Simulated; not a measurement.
**Bi2TeSe2 (Skippenite) under changes of volume**

One of the cells (29.435 Å³/atom); the others are scaled copies at fixed shape and fractional positions:

```
CELL_PARAMETERS angstrom
2.09150 1.20753 9.71233
-2.09150 1.20753 9.71233
0.00000 -2.41506 9.71233
ATOMIC_POSITIONS crystal
Bi 0.60194 0.60194 0.60194
Bi 0.39806 0.39806 0.39806
Te 0.00000 0.00000 0.00000
Se 0.78840 0.78840 0.78840
Se 0.21160 0.21160 0.21160
```

| Quantity | Value |
| --- | --- |
| Program | unnamed code |
| Functional | PBE |
| Potentials or basis | built-in PAW |
| Cutoff | 420 eV (not typed: the program's choice for these potentials) |
| k mesh | 7 × 7 × 7 |
| Occupations | fermi-dirac, width 0.05 eV |
| Spin | no spin polarisation |

| volume (Å³/atom) | energy over the lowest point (meV/atom) | pressure (GPa) | gap on the mesh (eV) | largest force (eV/Å) |
| --- | --- | --- | --- | --- |
| 27.669 | 109.27 | 9.8 | 0.45 | 1.980 |
| 28.257 | 76.67 | 7.9 | 0.47 | 1.935 |
| 28.846 | ? | ? | ? | ? |
| 29.435 | 30.49 | 4.7 | 0.49 | 1.853 |
| 30.023 | 15.68 | 3.4 | 0.50 | 1.814 |
| 30.612 | 5.67 | 2.1 | 0.51 | 1.778 |
| 31.201 | 0.00 | 1.0 | 0.52 | 1.743 |

Problem. What does the run at 28.846 Å³/atom give?

Solution. Energy over the lowest point 50.62 meV/atom; pressure 6.3 GPa; gap on the mesh 0.48 eV; largest force 1.893 eV/Å.

Worked out: A Birch-Murnaghan fit of order 3 (a polynomial in V^(-2/3)) to the other rows has its minimum at 31.78 Å³/atom, just outside them, with B0 = V·E''(V) = 52 GPa and B' = 4.5 at fixed shape and positions, which overstates the stiffness. It gives 50.62 meV/atom at 28.846 Å³/atom, against the run's 50.62, and -dE/dV = 6.3 GPa, against 6.3. A straight line through the other rows of the gap, of slope 0.558 eV per unit of ln V (its deformation potential), gives 0.48 eV, against the run's 0.48.

Energies are extrapolated to zero smearing.

Caveats: odd divisions of the mesh miss points on the zone boundary, where band edges often lie, so the gap on the mesh can be too wide; spin-orbit coupling is left out, which as a rule narrows the gap of such compounds by several tenths of an eV; forces of over 1 eV/Å show positions far from the minimum, so gaps and moduli don't describe the material at rest.

A mesh can miss the band edges.

Timing: 7 timed runs behind this (PBE single point; inputs of 5 atoms) needed 8.3 to 16 s of wall time each (median 10 s), on 2 threads of Arm Neoverse V1. Launch command: `dft run input.yaml --threads 2 --pin off --max-ram 5120MiB --backend cpu --events-out ev --progress --plain --runs-dir out`. The hosts were shared with other jobs. The program was a development build.
